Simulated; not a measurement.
## 17O NMR of the central transition in Na₂SO₄

Cell: a computed structure from the Materials Project (it need not be an observed phase).

```cif
data_Na2SO4
_symmetry_space_group_name_H-M 'Fddd:1'
_symmetry_Int_Tables_number 70
_cell_length_a 5.8222
_cell_length_b 9.6964
_cell_length_c 12.2040
_cell_angle_alpha 90.000
_cell_angle_beta 90.000
_cell_angle_gamma 90.000
loop_
_atom_site_label
_atom_site_type_symbol
_atom_site_symmetry_multiplicity
_atom_site_Wyckoff_symbol
_atom_site_fract_x
_atom_site_fract_y
_atom_site_fract_z
Na Na 16 f 0.5000 0.8152 0.5000
S S 8 b 0.5000 0.5000 0.5000
O O 32 h 0.8965 0.8401 0.8184
```

One atom of each set is listed; the run and its k-mesh use a cell of 14 atoms with edges of 7.79, 6.76, 5.66 Å.

Level of theory: DFT, r2SCAN, plane waves and PAW, scalar-relativistic, 500 eV cutoff, Γ-centred 5×5×5 k-points, Fermi–Dirac smearing 0.02 eV.

17O has I = 5/2 and Q = -25.58 mb (Pyykkö 2018); at 21.1 T its Larmor frequency is ν₀ = 121.8 MHz. Only the quadrupole interaction is simulated: positions count from each site's isotropic chemical shift, and J coupling is left out, as are shift anisotropy and dipolar coupling, which fast spinning averages.

Simulated pattern of one O site (fast magic-angle spinning, Gaussian broadening 0.4 kHz):

```csv
offset (kHz),height
-8.745,0
-8.480,2
-8.214,5
-7.948,7
-7.682,7
-7.416,7
-7.151,7
-6.885,7
-6.619,8
-6.353,8
-6.087,8
-5.821,10
-5.556,28
-5.290,65
-5.024,86
-4.758,72
-4.492,58
-4.226,52
-3.961,49
-3.695,48
-3.429,47
-3.163,48
-2.897,49
-2.632,52
-2.366,55
-2.100,62
-1.834,76
-1.568,100
-1.302,97
-1.037,55
-0.771,12
-0.505,1
```

(1) Which |C_Q| and η does the pattern imply?

Answers

(1) The pattern spans 7.43 kHz before broadening and its centre of gravity is at -3.36 kHz, which fixes P_Q; the places of the horns and steps fix η. That gives P_Q = 8.26 MHz, |C_Q| = 8.25 MHz and η = 0.10. The sign of C_Q can't be read from the pattern.

At O V_zz points along its bond to S (within 3°).

The run took 65 s of wall time (65 s of CPU time) and 1.1 GiB at its peak, on 1 thread of Arm Neoverse V1 (aarch64; 8 cores open to the job, memory cap 2.5 GiB, no GPU), a shared host with a load of 0.6 a core.
